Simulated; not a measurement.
H₂O₂ on several surfaces: where does it stick?

Plane-wave DFT, PBE+D3(BJ), scalar-relativistic PAW potentials, cutoff 420 eV, no spin-orbit coupling; no spin polarisation. One H₂O₂ on the relaxed slab of each surface, relaxed from 2 to 3 starts; the lowest end is kept. E_ads counts from the clean slab and the free molecule, negative is bound, no zero-point or thermal terms.

| surface | area per molecule (Å²) | slab thickness (Å) |
| --- | --- | --- |
| HfO₂ (Fm-3m)(110), top plane HfO2 | 36 | 5.4 |
| Cu (Fm-3m)(100), top plane Cu | 25 | 5.3 |
| BN (P6_3/mmc)(001), top plane BN | 49 | 3.3 |

Problem. Order the surfaces by binding, and say what becomes of the molecule.

Solution.
| surface | E_ads (eV) | ends as | lowest atom over the slab (Å) |
| --- | --- | --- | --- |
| Cu (Fm-3m)(100), top plane Cu | -4.26 | HO + HO | 1.44 |
| HfO₂ (Fm-3m)(110), top plane HfO2 | -1.92 | H + HO₂ | 0.72 |
| BN (P6_3/mmc)(001), top plane BN | -0.22 | one piece | 2.18 |

Problem. What does that mean for selective growth or etching at 600 K?

Solution. Where it stays in one piece the residence time is τ = 10⁻¹³ s × exp(−E_ads/k_BT): BN (P6_3/mmc)(001), top plane BN 10^-11 s. Where it came apart without a barrier in the relaxation, the energy is that of a reaction, and the way back is recombination. The spread of 4.04 eV between the strongest and the weakest surface is 78 k_BT, which favours Cu (Fm-3m)(100), top plane Cu. Selectivity in a process also hangs on barriers, coverage, defects and the groups that really cover the surface; few starts were tried, so lower ends can exist.

Spin-orbit coupling, left out, matters for the members with heavy elements. Spin was left out for Cu (Fm-3m)(100), top plane Cu, where a magnetic state may lie lower. Slabs are thin, meshes coarse (errors of a tenth or two of an eV), and their faces ideal or simply closed, not reconstructed as in a reactor.

Cost: about 310 core-minutes for the runs cited, on Intel Xeon 6975P-C (Granite Rapids), Arm Neoverse V2 (shared hosts).